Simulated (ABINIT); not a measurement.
CuO (Tenorite):

```
CELL_PARAMETERS angstrom
2.34465 -1.71340 0.00000
2.34465 1.71340 0.00000
-0.86055 0.00000 5.05944
ATOMIC_POSITIONS crystal
Cu 0.49680 0.00320 0.50000
Cu 0.00320 0.49680 0.00000
O 0.40560 0.57140 0.75370
O 0.57140 0.40560 0.25370
```

Base run:

| Item | Value |
| --- | --- |
| Program | ABINIT 10.8.3 (patched build) |
| Functional | PBEsol |
| Potentials or basis | PseudoDojo NC SR PBEsol v0.4.1 standard |
| Cutoff | 1143 eV |
| k mesh | 8 × 8 × 4 |
| Occupations | fermi-dirac, width 0.05 eV |
| Spin | no spin polarisation |

Its results: band gap on the k mesh none (metal or under the smearing width); pressure -4.0 GPa; largest force 0.771 eV/Å.

Q: The run is repeated on the same cell with these changes: functional from PBEsol to LDA; potentials or basis from PseudoDojo NC SR PBEsol v0.4.1 standard to PseudoDojo NC SR LDA v0.4.1 standard; cutoff from 1143 eV to 1252 eV. What comes out?

A: Band gap on the k mesh none (metal or under the smearing width); pressure -9.7 GPa; largest force 0.810 eV/Å.

Caveats: the run has no spin polarisation; semilocal functionals often make such compounds metallic where correlation or magnetic order opens a gap, which also shifts bond lengths.

Wall times with 4 atoms in the input: LDA single point, 1.8 min on 4 MPI ranks of Arm Neoverse V2; PBEsol single point, 7.6 min on one thread of Intel Xeon Platinum 8259CL (Skylake/Cascade Lake). Launch command of the longer: `abinit run.abi > log 2>&1`. Each time covers all that its run computed. The hosts were shared, so the times are rough.
